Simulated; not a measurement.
Set up this calculation, as the native input.

* Task: single point
* Functional: PBE
* Potentials or basis: built-in PAW
* Cutoff: 420 eV (not typed: the program's choice for these potentials)
* k mesh: 11 × 11 × 6
* Occupations: fermi-dirac, width 0.05 eV
* Spin: no spin polarisation

Crystal: NiO2.

```
Ni O
1.0
     2.43770   -1.40705    0.00000
     2.43770    1.40705    0.00000
    -1.60732    0.00000    4.52531
Ni O
1 2
Direct
  0.00000 0.00000 0.00000
  0.26200 0.26200 0.76900
  0.73800 0.73800 0.23100
```

These files were run (other wordings do the same):

input.yaml

```yaml
crystal:
  lattice:
    - [2.4377, -1.40705, 0.0]
    - [2.4377, 1.40705, 0.0]
    - [-1.6073222799, 0.0, 4.5253057372]
  atoms:
    - { symbol: Ni, position: [0.0, 0.0, 0.0] }
    - { symbol: O, position: [0.262, 0.262, 0.769] }
    - { symbol: O, position: [0.738, 0.738, 0.231] }
hamiltonian:
  xc: pbe
  pseudopotentials: { kind: paw }
kpoints:
  mp_grid: { grid: [11, 11, 6] }
scf:
  occupations: { method: fermi_dirac, width: 0.05 }
output:
  forces: true
  stress: true
  eigenvalues: true
  write_density: true
  write_potential: true
  elf: true
  volumetric_format: npy
```

Potentials or basis: built-in PAW.

The run is started by

```sh
$ dft run input.yaml --threads 2 --pin off --max-ram 5632MiB --backend cpu --events-out ev --progress --plain --runs-dir out
```

Results of the run:

```json
{
 "Pressure": "-10.0 GPa",
 "Largest force": "1.766 eV/Å",
 "Band gap on the k mesh": "0.75 eV, indirect (least direct gap 0.89 eV)"
}
```

Caveat: odd divisions of the mesh miss points on the zone boundary, where band edges often lie, so the gap on the mesh can be too wide; the pressure holds a Pulay correction of +0.9 GPa for the finite cutoff; forces of over 1 eV/Å show positions far from the minimum, so gaps and moduli don't describe the material at rest.

It took 5 s on 2 threads of Arm Neoverse V2, with other jobs on the host, peak memory 0.38 GiB.
